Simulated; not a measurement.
**BAs: the gap against volume**

BAs, F-43m, a = 4.784 Å. The program: r2SCAN, PAW, 500 eV, Γ-centred 10×10×10 mesh on 2 atoms, Gaussian smearing 0.02 eV; no spin polarisation. Symmetry fixes shape and atoms, so the cell is only scaled; x = ln(V/V0) with V0 = 13.685 Å³/atom. The gap is read at the mesh points alone.

```
      x gap y (eV)
-0.1278       1.234
-0.0943       1.273
-0.0619       1.309
-0.0305       1.343
 0.0000       1.375
 0.0296       1.405
 0.0583           ?
 0.0953       1.466
```

**Question.** Fit a straight line to the other rows, give the volume deformation potential of the gap and its pressure coefficient, and predict the missing gap. B0 = 140.7 GPa.

**Answer.** Means x = -0.02709, y = 1.3436; Σ(Δx)² = 0.03481, ΣΔxΔy = 0.03630; the slope is their ratio. y = 1.372 + 1.043 x. The slope is the deformation potential a = dE_g/d ln V = 1.04 eV, and dE_g/dP = −a/B0 = -7.41 meV/GPa. At x = 0.0583 the fit asked for gives 1.433 eV. The run gave 1.432 eV, so the fit is 0.001 eV too high, within the rms miss on the fitted rows (0.003 eV).

Spin-orbit coupling is left out; it would lift a valence top of As p states by 0.1 to 0.15 eV. Semilocal functionals give gaps under the measured ones; changes of the gap mostly carry over better.

Wall time of the runs with 2 atoms in the input, where recorded: r2SCAN single point (7 runs), 1.6 to 4.6 s each on one thread; r2SCAN cell relaxation, 7.4 s on 2 threads. They ran on Arm Neoverse V1 or Intel Xeon 6975P-C (Granite Rapids). This isn't a like-for-like benchmark. The hosts were shared, and the program was a development build.
